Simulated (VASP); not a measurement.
The system is TaRu.

```xyz
2
Lattice="3.0117 0.0000 0.0000 0.0000 3.0117 0.0000 0.0000 0.0000 3.3432" Properties=species:S:1:pos:R:3 pbc="T T T"
Ta    1.5059    1.5059    1.6716
Ru    0.0000    0.0000    0.0000
```

The cell isn't the ideal one: volume scaled by 0.96.

```yaml
Program: VASP 6.6.1
Task: relaxation of cell and atoms
Functional: r2SCAN
Potentials_or_basis: VASP PAW PBE potentials, release 64 (Ta, Ru)
Cutoff: 580 eV
k_mesh: 9 × 9 × 8
Occupations: methfessel-paxton, width 0.2 eV
Spin: no spin polarisation
Hubbard_terms: Ru d U = 8 eV, J = 1.0 eV, Ta d U = 4.5 eV, J = 1.0 eV
```

At the start: pressure 5.9 GPa; volume 15.16 Å³/atom.

Task: How do energy, volume and symmetry change on relaxing?

Result: Over 9 steps the energy falls by 16.0 meV/atom and the volume is 15.52 Å³/atom (+2.4 %); space group P4/mmm (No. 123, to 0.05 Å).

The path:
```tsv
step	energy change (eV)	largest force (eV/Å)	pressure (GPa)	volume (Å³)
1	0.0000	0.0000	5.86	30.32
2	0.0416	0.0000	-11.67	32.82
3	-0.0180	0.0000	-1.06	31.18
4	-0.0283	0.0000	-0.45	31.09
5	-0.0319	0.0000	0.52	31.01
6	-0.0319	0.0000	0.24	31.02
7	-0.0319	0.0000	0.21	31.01
8	-0.0318	0.0000	-0.42	31.11
9	-0.0319	0.0000	0.03	31.05
```

Final structure:
```xyz
2
Lattice="3.0846 0.0000 0.0000 0.0000 3.0846 0.0000 0.0000 0.0000 3.2629" Properties=species:S:1:pos:R:3 pbc="T T T"
Ta    1.5423    1.5423    1.6314
Ru    0.0000    0.0000    0.0000
```

Caveat: the PAW data sets were made with another functional, which shifts forces and pressure a little; U without spin polarisation on a metal has little footing; the U is typed as a test and isn't derived for this compound.

The r2SCAN+U cell relaxation behind this (2 atoms in its input) needed 6.5 min (wall time) on one MPI rank of Intel Xeon Platinum 8488C (Sapphire Rapids). Command: `mpirun -np 1 vasp_std > vasp.out`. The host was shared with other jobs.
